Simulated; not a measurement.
The system is P2W.

```
W P
1.0
     4.25000   -1.58400    0.00000
     4.25000    1.58400    0.00000
    -3.66134    0.00000    6.50659
W P
2 4
Direct
  0.15820 0.15820 0.70650
  0.84180 0.84180 0.29350
  0.40120 0.40120 0.60320
  0.59880 0.59880 0.39680
  0.86200 0.86200 0.97590
  0.13800 0.13800 0.02410
```

- Program: an electronic-structure code
- Task: relaxation of cell and atoms
- Functional: PBEsol
- Potentials or basis: built-in PAW
- Cutoff: 420 eV (not typed: the program's choice for these potentials)
- k mesh: 9 × 9 × 4
- Occupations: fermi-dirac, width 0.05 eV
- Spin: no spin polarisation
- Hubbard terms: W d U = 5 eV

At the start: volume 14.60 Å³/atom.

Where does the relaxation end?

It ends after 8 steps and the volume is 14.39 Å³/atom (-1.4 %); space group C2/m (No. 12, to 0.05 Å).

Step by step:
```csv
step,energy change (eV),largest force (eV/Å),volume (Å³)
1,0.0000,0.2282,87.60
2,-0.0171,0.0990,86.09
3,-0.0181,0.0634,86.35
4,-0.0191,0.0260,86.37
5,-0.0192,0.0133,86.35
6,-0.0192,0.0157,86.35
7,-0.0192,0.0013,86.36
8,-0.0189,0.0013,86.36
```

Final structure:
```
W P
1.0
     4.22238   -1.57328   -0.00316
     4.22238    1.57328   -0.00316
    -3.64239    0.00000    6.50295
W P
2 4
Direct
  0.15916 0.15916 0.70685
  0.84084 0.84084 0.29315
  0.39953 0.39953 0.59917
  0.60047 0.60047 0.40083
  0.86209 0.86209 0.97598
  0.13791 0.13791 0.02402
```

Caveat: the plane-wave basis is chosen anew once the cell has moved, so the energies of steps on either side of that aren't comparable; U without spin polarisation on a metal has little footing; the PAW data sets come from PBE, with cores solved anew for the run's functional, which leaves a small shift of forces and pressure; the U is typed as a test and isn't derived for this compound.

Cost: the PBEsol+U cell relaxation behind this (6 atoms in its input) took 49 s on 2 threads of Intel Xeon Platinum 8488C (Sapphire Rapids), with a peak memory of 0.73 GiB. Launch command: `dft run input.yaml --threads 2 --pin off --max-ram 5632MiB --backend cpu --events-out ev --progress --plain --runs-dir out`. The host was shared, so the time is rough. The program was a development build.
